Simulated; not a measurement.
## NaH with Te replacing H: field gradients at two levels of theory

Cell: a supercell of NaH (rock salt type, Fm-3m) built from a computed structure from the Materials Project (it need not be an observed phase), with the ions relaxed around the defect (PBE).

Space group Fm-3m (No. 225); a = 14.3185 Å.

| site | Wyckoff | site symmetry | x | y | z |
| --- | --- | --- | --- | --- | --- |
| Na1 | 32f | .3m | 0.3357 | 0.8357 | 0.8357 |
| Na2 | 24e | 4m.m | 0.5000 | 0.0000 | 0.8099 |
| Na6 | 48h | m.m2 | 0.8326 | 0.1674 | 0.0000 |
| Na27 | 4a | m-3m | 0.0000 | 0.5000 | 0.5000 |
| Te | 4b | m-3m | 0.5000 | 0.0000 | 0.0000 |
| H29 | 48i | m.m2 | 0.6747 | 0.1747 | 0.0000 |
| H32 | 32f | .3m | 0.8341 | 0.1659 | 0.1659 |
| H42 | 24e | 4m.m | 0.0000 | 0.5000 | 0.3398 |

One atom of each set is listed; the run and its k-mesh use a cell of 54 atoms with edges of 10.12, 10.12, 10.12 Å.

First run. The numbers come from a DFT calculation (PBE, plane waves and PAW, scalar-relativistic, 420 eV cutoff, Γ-centred 3×3×3 k-points, Fermi–Dirac smearing 0.01 eV, cell charge -1).

```
site  V_zz (10²¹ V/m²)     η
 Na1              0.18  0.00
 Na2             -2.04  0.00
 Na6             -0.34  0.33
  Te              0.00     –
 H29            -0.061  0.39
 H42              0.11  0.00
```

Second run. The same atoms and settings, except that the functional is r2SCAN and the cutoff is 500 eV.

Task: Given the first result, estimate the second.

Result: 

```csv
site,V_zz,η,change of V_zz
Na1,0.20,0.00,+0.02
Na2,-2.16,0.00,-0.12
Na6,-0.38,0.31,-0.04
Te,0.00,–,0.00
H29,-0.052,0.73,+0.01
H42,0.11,0.00,0.00
```

The largest change of V_zz is on Na2, from -2.04 to -2.16. In per cent, |V_zz| changes by +6 on Na (all sites that start above 0.5). Other sites with |V_zz| of 0.02 or less aren't listed.

The defect repeats with the cell of 54 atoms, so it feels its images: sites between two images don't show the values beside a lone defect, and zeros or small values of η there can come from the images' arrangement. The relaxation keeps the site symmetry m-3m of the start, so the impurity can't leave its site; a start off the site could end lower. A uniform background compensates the cell's charge. Without spin–orbit coupling the gradients at and beside Te can be off by some per cent, at some sites by more.

Timing: of two timed runs behind this (inputs of 54 atoms), the shorter took 2.4 min of wall time and the longer 4 min, on one thread of Arm Neoverse V2. Launch command: `dft run input.yaml --threads 1 --pin off --max-ram 3072MiB --backend cpu --events-out ev --progress --plain --runs-dir out`. The hosts were shared, and the program was a development build.
